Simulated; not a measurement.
CdAu:

```
Au Cd
1.0
     3.32000    0.00000    0.00000
     0.00000    3.32000    0.00000
     0.00000    0.00000    3.32000
Au Cd
1 1
Direct
  0.00000 0.00000 0.00000
  0.50000 0.50000 0.50000
```

| Item | Value |
| --- | --- |
| Program | unnamed code |
| Task | single point |
| Functional | PBE |
| Potentials or basis | all-electron LAPW, scalar-relativistic |
| Cutoff | 247 eV (chosen from the basis error) |
| Basis error allowed | 0.001 eV/atom |
| k mesh | 8 × 8 × 8 |
| Occupations | fermi-dirac, width 0.05 eV |
| Spin | no spin polarisation |

On this cell: pressure 6.7 GPa; largest force zero by symmetry; band gap on the k mesh none (metal or under the smearing width).

The same run follows on a disturbed copy (atoms moved at random, drawn with an rms of 0.05 Å):

```xyz
2
Lattice="3.3200 0.0000 0.0000 0.0000 3.3200 0.0000 0.0000 0.0000 3.3200" Properties=species:S:1:pos:R:3 pbc="T T T"
Au    0.0511   -0.0115    0.0026
Cd    1.7141    1.7098    1.6586
```

Q: What changes?

A: The energy (extrapolated to zero smearing) moves by +4.2 meV/atom; pressure 6.9 GPa; largest force 0.272 eV/Å; band gap on the k mesh none (metal or under the smearing width).

Forces in eV/Å, atoms in the order of the input:
```
Au   0.013  0.271 -0.018
Cd  -0.013 -0.271  0.018
```

Stress tensor (GPa, compression positive):
```
 6.93  0.02  0.00
 0.02  6.76 -0.02
 0.00 -0.02  6.93
```

Time and hardware: of two timed runs behind this (PBE single point; inputs of 2 atoms), the shorter needed 13 s of wall time and the longer 2.4 min, on one thread of Arm Neoverse V2. Launch command: `dft run input.yaml --threads 1 --pin off --max-ram 3072MiB --backend cpu --events-out ev --progress --plain --runs-dir out`. The hosts were shared, so the times are rough. The program was a development build.
